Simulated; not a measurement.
**How Ni converges under different mixers and occupations**

The cell (1 atom) is Ni as an experimental structure (space group Fm-3m). Source: COD entry 2100646; it may be a high-temperature, high-pressure or metastable form.

```
Ni
1.0
     0.00000    1.76255    1.76255
     1.76255    0.00000    1.76255
     1.76255    1.76255    0.00000
Ni
1
Direct
  0.00000 0.00000 0.00000
```

Site labels below count the atoms in this order, from 1.

All numbers below come from DFT, PBE, PAW, plane waves, scalar-relativistic (development build ahead of 0.2.0).

```
Plane-wave cutoff : 420 eV
k-point mesh      : 13×13×13 (Γ-centred)
Occupations       : Fermi–Dirac smearing, 0.05 eV
Valence electrons : 18
Spin              : collinear, starting moments Ni1 2.00 μB
```

Moments by site are taken inside atomic spheres; the rest lies between them.

The starting density is a sum of atomic densities. β is the mixing step of the charge; the magnetisation has a step of its own, which the program sets unless it is named.

A small moment in a metal is sensitive to the mesh and the smearing. With one magnetic atom in the cell its copies can only be parallel; orders in a larger cell may lie lower. Only one magnetic start was run, with no search, so the state need not be the lowest.

The run was started with:
```sh
dft run input.yaml --threads 2 --pin off --max-ram 5120MiB --backend cpu --events-out ev --progress --plain --runs-dir out
```

Machine: 2 threads of Intel(R) Xeon(R) Platinum 8488C (Sapphire Rapids), with other jobs on the host.

Each row changes the named settings. The search for lower states is off throughout, and rows that name a mixer don't switch to direct minimisation unless they say so. “A, then B” is a new run with the settings A changed by B. Counts include iterations that the program adds to test a close or to solve more bands, and some failed runs stop two short of their limit.

| settings | iteration limit | outcome | wall time (s) | result against the default run |
| --- | --- | --- | --- | --- |
| default SCF settings | default | converged in 10 iterations | 1.8 | reference |
| linear mixing, β 0.5, no preconditioner | 60 | not converged after 60 iterations | 11 | cycles |
| linear mixing, β 0.5, no preconditioner, then β lowered to 0.125 | 60 | not converged after 60 iterations | 4 | slow |
| linear mixing, β 0.5, no preconditioner, then Kerker preconditioner added | 60 | not converged after 60 iterations | 5.5 | slow |
| linear mixing, β 0.5, no preconditioner, then mixing history raised to 8 | 60 | converged in 12 iterations | 1.8 | the same free energy |
| linear mixing, β 0.5, no preconditioner, then a switch to direct minimisation allowed after 20 iterations, with a limit of 60 | 60 | converged in 29 iterations | 9.6 | the same free energy |
| unknown smearing fermi | default | input refused | 0.03 | YAML parse error: error: line 18 column 26: unknown occupation method `fermi` (expected fermi_dirac ∣ gaussian ∣ methfessel_paxton ∣ cold ∣ fixed ∣ tetrahedron ∣ [...] |
| linear mixing, β 0.4, Kerker | 60 | converged in 25 iterations | 2.9 | the same free energy |
| one k-point (Gamma), no switch to direct minimisation | 60 | converged in 7 iterations | 0.47 | free energy shifted by -10568 meV/atom, pressure -48.1 GPa against -1.2, moments Ni1 1.98 μB against Ni1 0.67 |
| linear mixing, β 0.05, no preconditioner | 60 | not converged after 60 iterations | 3.9 | slow |
| linear mixing, β 0.05, no preconditioner, then Kerker preconditioner added | 60 | not converged after 60 iterations | 3.8 | slow |
| linear mixing, β 0.05, no preconditioner, then a switch to direct minimisation allowed after 20 iterations, with a limit of 60 | 60 | converged in 26 iterations | 4.9 | the same free energy |
| linear mixing, β 0.05, no preconditioner, then mixing history raised to 8 | 60 | converged in 34 iterations | 3.2 | the same free energy |
| linear mixing, β 1.0, Kerker | 60 | not converged after 60 iterations | 14 | cycles |
| linear mixing, β 1.0, Kerker, then preconditioner removed | 60 | not converged after 60 iterations | 17 | cycles |
| linear mixing, β 1.0, Kerker, then mixing history raised to 8 | 60 | converged in 15 iterations | 2.1 | the same free energy |
| linear mixing, β 1.0, Kerker, then a switch to direct minimisation allowed after 20 iterations, with a limit of 60 | 60 | converged in 32 iterations | 18 | the same free energy |
| linear mixing, β 1.0, Kerker, then β lowered to 0.25 | 60 | converged in 41 iterations | 3.7 | the same free energy |
| Broyden, β 0.5, history 3, no preconditioner | 60 | converged in 13 iterations | 1.8 | the same free energy |
| linear mixing, β 0.3, no preconditioner | 60 | converged in 34 iterations | 3.1 | the same free energy |
| Anderson, β 1.2, history 8 | 60 | input refused | 0.04 | invalid value for `scf.mixing.beta`: must be finite and in (0, 1]; got 1.2 |
| Broyden, β 0.1, history 16, no preconditioner | 60 | converged in 18 iterations | 2.3 | the same free energy |

With the default settings (MSR1 mixing, preconditioner none) the run converges, spin-polarised, site moments Ni1 0.67 μB, total 0.63 μB per cell, no gap on the k-mesh. At the default threshold and band count the same state takes 10 iterations at best (“default SCF settings”) and 41 at worst (“linear mixing, β 1.0, Kerker, then β lowered to 0.25”). 9 of 22 runs gave no result.
